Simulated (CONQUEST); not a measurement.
Pd under changes of volume

One of the cells (15.045 Å³/atom); the others are scaled copies at fixed shape and fractional positions:

```xyz
2
Lattice="2.7710 0.0000 0.0000 0.0000 2.7710 0.0000 0.0000 0.0000 3.9188" Properties=species:S:1:pos:R:3 pbc="T T T"
Pd    0.0000    0.0000    0.0000
Pd    1.3855    1.3855    1.9594
```

```yaml
Program: CONQUEST 1.3
Functional: PBEsol
Potentials_or_basis: PseudoDojo NC PBEsol, DZP, grid of 32 × 32 × 40 points
k_mesh: 10 × 10 × 7
Occupations: fermi-dirac, width 0.05 eV
Spin: no spin polarisation
```

```tsv
volume (Å³/atom)	energy over the lowest point (meV/atom)	pressure (GPa)
13.865	32.84	13.7
14.160	?	?
14.750	0.00	-0.7
15.045	5.18	-4.6
15.340	17.03	-7.8
15.635	34.14	-10.5
```

Q: What does the run at 14.160 Å³/atom give?

A: Energy over the lowest point 12.99 meV/atom; pressure 8.4 GPa.

Worked out: A Birch-Murnaghan fit of order 3 (a polynomial in V^(-2/3)) to the other rows has its minimum at 14.68 Å³/atom with B0 = V·E''(V) = 206 GPa and B' = 6.1. It gives 12.55 meV/atom at 14.160 Å³/atom, against the run's 12.99, and -dE/dV = 8.2 GPa, against 8.4.

Energies are extrapolated to zero smearing.

Caveats: the basis of atomic orbitals isn't converged, which shifts pressures, moduli and gaps; the run breaks the cell's symmetry a little (some runs).

Timing: 6 timed runs behind this (PBEsol equation of state) took 59 to 97 s of wall time each (median 62 s), on one thread of Intel Xeon 6975P-C (Granite Rapids). Launch command: `OMP_NUM_THREADS=1 Conquest`. The hosts were shared, so the times are rough.
